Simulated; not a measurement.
## Property card for YRh2

Level of theory: DFT PBE, scalar-relativistic, plane waves, PAW.

Settings: cutoff 420 eV, Γ-centred mesh 8×8×8 on the computed 6-atom cell, Gaussian smearing of 0.10 eV; no spin polarisation.

The structure is relaxed at this level of theory with its symmetry kept. Whether it is the stable form of this composition wasn't checked.

Space group Fd-3m:1 (No. 227). a = 7.546 Å, b = 7.546 Å, c = 7.546 Å, α = 90.00°, β = 90.00°, γ = 90.00°
```csv
atom,site,symmetry,x,y,z
Y,8a,-43m,0.5000,0.0000,0.5000
Rh,16d,.-3m,0.1250,0.6250,0.1250
```

```json
{"Space group": "Fd-3m (No. 227)", "Volume per atom": "17.91 Å³", "Formation energy from the elements' standard states (uncorrected)": "-0.736 eV/atom", "Kohn–Sham band gap": "none (metal)", "Density of states at the Fermi level": "3.00 states/eV per cell", "Löwdin character within 0.5 eV of the Fermi level": "Rh 4d 74 %, Y 4d 17 %", "Bulk modulus": "154 GPa", "Its pressure derivative": "4.6", "Bader charges (e)": "Y (2 in the cell) 1.57, Rh (4 in the cell) -0.78"}
```

Time and hardware: 11 of the runs behind this took 2.7 to 60 s of wall time each (median 9 s), on 1 to 4 threads (processor not recorded). Among them: PBE single point (8 runs), 6.4 to 60 s each on one thread; PBE cell relaxation, 44 s on one thread. This isn't a like-for-like benchmark. The program was a development build.
